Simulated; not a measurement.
# FeO (I4/mmm): notebook

The runs below take FeO through single point, with PBEsol.

Program: an electronic-structure code. These are calculated values, not measurements. Logs are shortened: lines on timing, memory, paths and dates and some standing lists are left out, and cuts for length are marked.

### Step 1. The crystal as given

It takes space group I4/mmm (No. 139, tetragonal). The conventional cell has a = 3.204 Å, b = 3.204 Å, c = 4.167 Å, α = 90.00°, β = 90.00°, γ = 90.00°. Fe (site symmetry 4/mmm) has 6 O at 2.08 to 2.27 Å as nearest neighbours. O (site symmetry 4/mmm) is surrounded by 6 Fe at 2.08 to 2.27 Å.

The cell comes from a database or a generator and needn't be the stable form of this composition.

### Step 2. Single point, PBEsol, collinear spin, program default start

File input.yaml:

```yaml
crystal:
  lattice:
    - [-1.602103413, 1.602103413, 2.08339225]
    - [1.602103413, -1.602103413, 2.08339225]
    - [1.602103413, 1.602103413, -2.08339225]
  atoms:
    - { symbol: Fe, position: [0.0, 0.0, 0.0] }
    - { symbol: O, position: [0.5, 0.5, 0.0] }
hamiltonian:
  xc: pbesol
  pseudopotentials: { kind: paw }
magnetization:
  spin_polarized: true
  initial_magnetization: 0.0
  spin_locking: { lock_magnetization: hard }
kpoints:
  mp_grid: { grid: [10, 10, 10] }
scf:
  occupations: { method: fermi_dirac, width: 0.05 }
  lower_state_search: "off"
output:
  forces: true
  stress: true
  eigenvalues: true
```

Potentials or basis: built-in PAW.

On the command line:

```
> dft run input.yaml --threads 2 --pin off --max-ram 5632MiB --backend cpu --events-out ev --progress --plain --runs-dir out
```

Output:

```text
Warning: output.stress: scf.convergence.dr2_threshold = 1e-7 eV (the SCF's general default) is looser than the 2e-10 eV advised for a printed stress (1e-10 eV for each atom of the cell: 2). What an SCF threshold leaves in a stress goes as its square root, and in the free energy as the threshold itself, and one threshold admits the most on a small cell: of the crystals measured, under no hybrid functional and no lock of the moments, on runs that ended without the residual-converged pass, on stresses that held no estimate of that error, the worst erred by over 100 MPa in a component at 1e-7 eV an atom and by under 5 at 1e-10. Set scf.convergence.dr2_threshold to 2e-10 eV or tighter. The threshold is an SCF's pass mark: one that does not reach it within its budget of iterations ends unconverged, or closes short of it on a stop that the run arms, and scf.convergence.dr2_threshold's page says what that costs each kind of run
Warning: RAYON_NUM_THREADS=2 ignored (pool sized by the plan → 2); use --threads N
Engine: dft, aarch64-unknown-linux-gnu
Pseudopotentials: kind: paw
Pseudopotential: Fe, paw, valence charge 16, recommended cutoff 420 eV (normal), Fe.paw
Pseudopotential: O, paw, valence charge 6, recommended cutoff 420 eV (normal), O.paw
Functional definition: PBEsol
  exchange = pbesol_x
  correlation = pbesol_c
Crystal: 2 atoms, lattice volume = 21.390 Å³
Basis set: ecut = 420 eV, 411 PW (Γ), exchange–correlation on 48×48×48 points (8 copies of the dense FFT grid, shifted against one another)
Bands: 15, of which v1, the nominal top of the filled ones, is band 11 counted from 1 (10 counted from 0)
Symmetry: 16 space group operations
Space group: I4/mmm (ITA 139), of the structure as read, at distance tolerance 2.8e-5 Å
k-points: 102 of 1000
Non-local potential: Fe, projectors of the file, l = 0: 3, l = 1: 2, l = 2: 3, l = 3: 1
Non-local potential: O, projectors of the file, l = 0: 2, l = 1: 2, l = 2: 1
PAW form: soft (Blöchl's): semilocal exchange-correlation on the pseudo side does not see the compensation charge
PAW frozen core: Fe, regenerated for the run's functional, and the local potential with it (the file was generated under x = pbe(κ = 0.804, μ = 0.2195149727645171), c = pbe(β = 0.06672455060314922))
PAW frozen core: O, regenerated for the run's functional, and the local potential with it (the file was generated under x = pbe(κ = 0.804, μ = 0.2195149727645171), c = pbe(β = 0.06672455060314922))
PAW one-centre angular grid: Fe, 590 points (default); XC on 64 Gauss nodes
PAW one-centre angular grid: O, 110 points (default); XC on 64 Gauss nodes
Initial density: superposition of atomic densities (chi_scale 0.1, normalization cell, long waves kept (reshape's long-wave potential 0.00 eV rms))
Initial wavefunctions: pseudopotential atomic-orbital guess
Functional: x = pbesol(κ = 0.804, μ = 0.12345679012345678), c = pbesol(β = 0.046)
SCF iter   1: F=—  HF=-5011.725644 eV  |F-HF|=—  |Δ(HF+E_count)|=         —  Δρ=2.55e-1 (↑2.55e-1 ↓2.55e-1)  dr2=5.44e1  dr2_m=0.00e0  M=0.000 μB ∫|m|=0.000 μB  β_m=0.30  ethr=3.10e-3  ⟨swp⟩=3.6  Hψ=6657  notcnv=0
preconditioner: auto → none  [metal: Δε(μ)=0.004 eV  Ē_g=9.537 eV  σ=0.050 eV  W_gap=0.02  n_scr=8 (ndim 8)  ℏωp=30.0 eV  f_vac=0.000  D(μ)=3.39/eV (n_scr^D=58)  sad-step TF]
SCF iter   2: F=—  HF=-5008.119380 eV  |F-HF|=—  |Δ(HF+E_count)|=    3.61e0  Δρ=1.11e-1 (↑1.11e-1 ↓1.11e-1)  dr2=5.98e0  dr2_m=0.00e0  M=0.000 μB ∫|m|=0.000 μB  β_m=0.26  ethr=3.10e-3  ⟨swp⟩=3.2  Hψ=4354  notcnv=0
SCF iter   3: F=—  HF=-5007.191728 eV  |F-HF|=—  |Δ(HF+E_count)|=   9.28e-1  Δρ=5.43e-2 (↑5.43e-2 ↓5.43e-2)  dr2=1.04e0  dr2_m=0.00e0  M=0.000 μB ∫|m|=0.000 μB  β_m=0.47  ethr=3.10e-3  ⟨swp⟩=3.2  Hψ=3776  notcnv=0
SCF iter   4: F=—  HF=-5007.160541 eV  |F-HF|=—  |Δ(HF+E_count)|=   3.12e-2  Δρ=2.54e-2 (↑2.54e-2 ↓2.54e-2)  dr2=4.41e-1  dr2_m=0.00e0  M=0.000 μB ∫|m|=0.000 μB  β_m=0.45  ethr=3.10e-3  ⟨swp⟩=3.2  Hψ=3827  notcnv=0
SCF iter   5: F=—  HF=-5007.111146 eV  |F-HF|=—  |Δ(HF+E_count)|=   4.94e-2  Δρ=1.37e-2 (↑1.37e-2 ↓1.37e-2)  dr2=8.26e-2  dr2_m=0.00e0  M=0.000 μB ∫|m|=0.000 μB  β_m=0.38  ethr=2.01e-3  ⟨swp⟩=2.0  Hψ=2477  notcnv=0
SCF iter   6: F=—  HF=-5007.096295 eV  |F-HF|=—  |Δ(HF+E_count)|=   1.49e-2  Δρ=2.12e-3 (↑2.12e-3 ↓2.12e-3)  dr2=1.29e-3  dr2_m=0.00e0  M=0.000 μB ∫|m|=0.000 μB  β_m=0.40  ethr=3.75e-4  ⟨swp⟩=2.1  Hψ=2240  notcnv=0
SCF iter   7: F=—  HF=-5007.096916 eV  |F-HF|=—  |Δ(HF+E_count)|=   6.21e-4  Δρ=1.86e-3 (↑1.86e-3 ↓1.86e-3)  dr2=1.81e-3  dr2_m=0.00e0  M=0.000 μB ∫|m|=0.000 μB  β_m=0.45  ethr=5.88e-6  ⟨swp⟩=2.5  Hψ=2894  notcnv=0
SCF iter   8: F=—  HF=-5007.097014 eV  |F-HF|=—  |Δ(HF+E_count)|=   9.80e-5  Δρ=9.52e-4 (↑9.52e-4 ↓9.52e-4)  dr2=6.79e-4  dr2_m=0.00e0  M=0.000 μB ∫|m|=0.000 μB  β_m=0.62  ethr=5.88e-6  ⟨swp⟩=1.5  Hψ=1591  notcnv=0
SCF iter   9: F=—  HF=-5007.096936 eV  |F-HF|=—  |Δ(HF+E_count)|=   7.75e-5  Δρ=4.71e-4 (↑4.71e-4 ↓4.71e-4)  dr2=1.73e-4  dr2_m=0.00e0  M=0.000 μB ∫|m|=0.000 μB  β_m=0.81  ethr=3.09e-6  ⟨swp⟩=1.0  Hψ=1530  notcnv=0
SCF iter  10: F=—  HF=-5007.096911 eV  |F-HF|=—  |Δ(HF+E_count)|=   2.51e-5  Δρ=3.38e-5 (↑3.38e-5 ↓3.38e-5)  dr2=6.24e-7  dr2_m=0.00e0  M=0.000 μB ∫|m|=0.000 μB  β_m=0.91  ethr=7.86e-7  ⟨swp⟩=1.5  Hψ=1603  notcnv=0
SCF iter  11: F=—  HF=-5007.096912 eV  |F-HF|=—  |Δ(HF+E_count)|=   1.08e-6  Δρ=3.42e-6 (↑3.42e-6 ↓3.42e-6)  dr2=6.53e-9  dr2_m=0.00e0  M=0.000 μB ∫|m|=0.000 μB  β_m=0.91  ethr=4.55e-10  ⟨swp⟩=5.0  Hψ=7194  notcnv=0
SCF iter  12: F=-5007.096912 eV  HF=-5007.096912 eV  |F-HF|=2.00e-11  |Δ(HF+E_count)|=   1.93e-9  Δρ=3.35e-7 (↑3.35e-7 ↓3.35e-7)  dr2=2.50e-11  dr2_m=0.00e0  M=0.000 μB ∫|m|=0.000 μB  ethr=2.97e-11  ⟨swp⟩=2.0  Hψ=4521  notcnv=0
SCF 1 converged in 12 iterations: F = -5007.096912 eV  dr2 = 2.50e-11
SCF converged after 12 iterations
Stability checked in part: among states of this total moment the steps that led to this state did not find it unstable. No probe was made; neither looks for a lower state of another moment (fixed_total_moment; see scf.lower_state_search)
Magnetization: 0.0000 μB (11.0000 up, 11.0000 down)
Absolute magnetization: 0.0000 μB (∫|ρ↑−ρ↓|)
Spin contamination: 0.0000 ħ² per cell (⟨S²⟩ above its minimum at these occupations)
Per-site moments (μB) at R_I (Å): [(0.0, 0.8593993031250001), (0.0, 0.8593993031250001)]
Free energy (F): -5007.096912 eV
Harris-Foulkes:  -5007.096912 eV  (|F-HF|=2.00e-11)
Internal energy: -5007.021651 eV  (E = F + TS)
E sigma→0 (E₀):  -5007.059282 eV
Entropy (-TS):   -0.075261 eV (-37.631 meV/atom)
Fermi energy:    12.517431 (↑ 12.517431, ↓ 12.517431) eV
--- Per-component energies (eV) ---
  E_band       = -288.309418
  E_kinetic    = 514.977648
  E_local      = -2693.691232  (includes V_loc(G=0)·N_el)
  E_nonlocal   = 276.004469
  E_hartree    = 1094.264126
  E_xc         = -185.110503
  E_vxc        = -238.513363  (∫ρ·V_xc dr)
  E_paw        = -1488.631339  (= ΣΔE_a)
  E_vpaw       = -335.618141  (= ΣTr[D̂ρ^β])
  E_aug_tail   = 0.002872  (compensation charges beyond the density's cutoff)
  E_ewald      = -2525.052183
  E_core_change = 0.214490  (= ΣΔE_core)
  E_smearing   = -0.075261  (= −TS)
  E_closure    = -0.000000  (closes the sum)
  Σ components = -5007.096912   (vs F -5007.096912, Δ=0.00e0)
--- Forces (eV/Å), atoms counted from 1 ---
  atom   1  Fe     0.00000000    -0.00000000     0.00000000
  atom   2  O      0.00000000     0.00000000     0.00000000
  max |Σ_I F_I| component: 1.97e-31 eV/Å
--- Stress (GPa, compression-positive) ---
      -35.575202      -0.000000       0.000000
       -0.000000     -35.575202      -0.000000
       -0.000000      -0.000000     -40.154740
  P = ⅓ Tr σ = -37.1017 GPa (-371.017 kbar)
--- Band table (eV; the first three rows and the last of 204) ---
  k-point 0 ↑: bands = ["-73.9732", "-40.3413", "-40.1011", "-40.1011", "-7.4430", "8.8655", "9.1375", "9.1375", "11.2236", "11.2236", "11.4774", "11.6802", "11.6811", "13.3354", "28.2143"]
  k-point 1 ↑: bands = ["-73.9727", "-40.3432", "-40.1051", "-40.1021", "-7.3444", "8.1810", "8.6852", "8.9935", "11.1285", "11.4648", "11.6189", "11.8713", "12.2258", "13.9786", "27.0870"]
  k-point 2 ↑: bands = ["-73.9714", "-40.3480", "-40.1157", "-40.1046", "-7.0932", "6.9305", "8.3489", "8.7209", "10.8850", "11.7400", "11.9358", "12.2323", "12.6077", "15.6955", "25.8954"]
  k-point 101 ↓: bands = ["-73.9663", "-40.3850", "-40.1236", "-40.1236", "-6.3793", "6.0618", "7.8968", "7.8968", "10.3708", "12.2709", "12.4385", "12.5088", "12.5088", "18.7075", "21.9528"]
```

It took 2.1 s on 2 threads of Arm Neoverse V1, shared host; peak memory 0.31 GiB.

Results:

- Free energy: -5007.0969 eV
- Pressure: -37.1 GPa
- Net moment: 0.00 μB per cell
- Absolute moment: 0.00 μB per cell

Stress tensor (GPa, compression positive):
```
-35.58   0.00   0.00
  0.00 -35.58   0.00
  0.00   0.00 -40.15
```

Caveat: the pressure on the cell as given is tens of GPa; the pressure holds a Pulay correction of +0.7 GPa for the finite cutoff; the total moment is fixed, so each spin has its own Fermi level; the PAW data sets come from PBE, with cores solved anew for the run's functional, which leaves a small shift of forces and pressure; the thresholds are loose for stress.

### Step 3. Single point, PBEsol, collinear spin, ferromagnetic start

input.yaml, as its differences from that of step 2:

```diff
@@ -6,3 +6,3 @@
   atoms:
-    - { symbol: Fe, position: [0.0, 0.0, 0.0] }
+    - { symbol: Fe, position: [0.0, 0.0, 0.0], spin: 0.8 }
     - { symbol: O, position: [0.5, 0.5, 0.0] }
@@ -13,3 +13,3 @@
   spin_polarized: true
-  initial_magnetization: 0.0
+  initial_magnetization: 0.8
   spin_locking: { lock_magnetization: hard }
```

Potentials or basis: built-in PAW.

On the command line:

```
> dft run input.yaml --threads 2 --pin off --max-ram 5632MiB --backend cpu --events-out ev --progress --plain --runs-dir out
```

It took 6 s on 2 threads of Arm Neoverse V1, shared host; peak memory 0.32 GiB.

Results (log left out):

```
Free energy     : -5007.2671 eV
Pressure        : -33.9 GPa
Net moment      : 0.80 μB per cell
Absolute moment : 1.04 μB per cell
Site moments    : Fe +0.74; O +0.02 μB
```

Stress tensor (GPa, compression positive):
```
-32.31   0.00   0.00
  0.00 -32.31   0.00
  0.00   0.00 -37.11
```

Caveat: the pressure on the cell as given is tens of GPa; the pressure holds a Pulay correction of +0.7 GPa for the finite cutoff; the total moment is fixed, so each spin has its own Fermi level; a cell with one magnetic atom can't hold antiferromagnetic order, which such compounds often take; the PAW data sets come from PBE, with cores solved anew for the run's functional, which leaves a small shift of forces and pressure; the thresholds are loose for stress.

### Step 4. Single point, PBEsol, collinear spin, ferromagnetic start

input.yaml, as its differences from that of step 3:

```diff
@@ -6,3 +6,3 @@
   atoms:
-    - { symbol: Fe, position: [0.0, 0.0, 0.0], spin: 0.8 }
+    - { symbol: Fe, position: [0.0, 0.0, 0.0], spin: 1.5 }
     - { symbol: O, position: [0.5, 0.5, 0.0] }
@@ -13,3 +13,3 @@
   spin_polarized: true
-  initial_magnetization: 0.8
+  initial_magnetization: 1.5
   spin_locking: { lock_magnetization: hard }
@@ -24 +24,5 @@
   eigenvalues: true
+  write_density: true
+  write_potential: true
+  elf: true
+  volumetric_format: npy
```

On the command line:

```
> dft run input.yaml --threads 2 --pin off --max-ram 5632MiB --backend cpu --events-out ev --progress --plain --runs-dir out
```

It took 10 s on 2 threads of Arm Neoverse V1, shared host; peak memory 0.33 GiB.

The run converged. Its results:

- Free energy: -5007.4902 eV
- Pressure: -34.3 GPa
- Net moment: 1.50 μB per cell
- Absolute moment: 1.56 μB per cell
- Site moments: Fe +1.40; O -0.01 μB

Stress tensor (GPa, compression positive):
```
-33.01   0.00   0.00
  0.00 -33.01   0.00
  0.00   0.00 -37.02
```

Caveat: the pressure on the cell as given is tens of GPa; the pressure holds a Pulay correction of +0.7 GPa for the finite cutoff; the total moment is fixed, so each spin has its own Fermi level; a cell with one magnetic atom can't hold antiferromagnetic order, which such compounds often take; the PAW data sets come from PBE, with cores solved anew for the run's functional, which leaves a small shift of forces and pressure; the thresholds are loose for stress.

### Step 5. Overview

```csv
spin,fixed moment (μB),pressure (GPa),moment (μB)
"collinear, program default start",0.0,-37.1,0.00
"collinear, ferromagnetic start",0.8,-33.9,0.80
"collinear, ferromagnetic start",1.5,-34.3,1.50
```

Alike in all rows: task single point; level PBEsol; potentials or basis built-in PAW; cell as given; k mesh 10 × 10 × 10; cutoff (eV) 420; smearing fermi-dirac 0.05 eV.

Caveats: the pressure on the cell as given is tens of GPa; the total moment is fixed, so each spin has its own Fermi level; the PAW data sets come from PBE, with cores solved anew for the run's functional, which leaves a small shift of forces and pressure; the thresholds are loose for stress; a cell with one magnetic atom can't hold antiferromagnetic order, which such compounds often take (some runs).

Total energies depend on the potentials used, so only differences within one code and one set of settings carry meaning.
